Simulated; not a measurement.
The system is SiO2.

```
CELL_PARAMETERS angstrom
3.97557 2.29530 2.61654
-3.97557 2.29530 2.61654
0.00000 -4.59060 2.61654
ATOMIC_POSITIONS crystal
Si 0.28433 0.50000 0.71567
Si 0.50000 0.71567 0.28433
Si 0.71567 0.28433 0.50000
O 0.33352 0.66648 0.00000
O 0.66648 0.00000 0.33352
O 0.00000 0.33352 0.66648
O 0.69051 0.50000 0.30949
O 0.50000 0.30949 0.69051
O 0.30949 0.69051 0.50000
```

The cell comes from a database or a generator and needn't be the stable form of this composition.

Base run:

```yaml
Program: an electronic-structure code
Functional: r2SCAN
Potentials_or_basis: built-in PAW
Cutoff: 500 eV
Density_cutoff: 2000 eV
k_mesh: 6 × 6 × 6
Occupations: fixed
Spin: no spin polarisation
```

Its results: band gap on the k mesh 6.37 eV, indirect (least direct gap 6.37 eV); pressure 0.0 GPa; largest force 0.097 eV/Å.

Q: The run is repeated on the same cell with these changes: functional from r2SCAN to LDA; cutoff from 500 eV to 420 eV; density cutoff from 2000 eV to 1680 eV; level from r2scan to lda. What comes out?

A: Band gap on the k mesh 5.55 eV, indirect (least direct gap 5.56 eV); pressure -1.5 GPa; largest force 0.145 eV/Å.

Caveats: the PAW data sets come from PBE, with cores solved anew for the run's functional, which leaves a small shift of forces and pressure.

Not every run made on this cell is shown here.

Wall-clock times with 9 atoms in the input: LDA band structure, 5.7 s; r2SCAN band structure, 14 s. They ran on 2 threads of AMD EPYC 7R13 (Zen 3). Launch command: `dft run input.yaml --threads 2 --pin off --max-ram 29491MiB --backend cpu --events-out ev --progress --plain --runs-dir out`. This isn't a like-for-like benchmark. The hosts were shared with other jobs. The program was a development build.
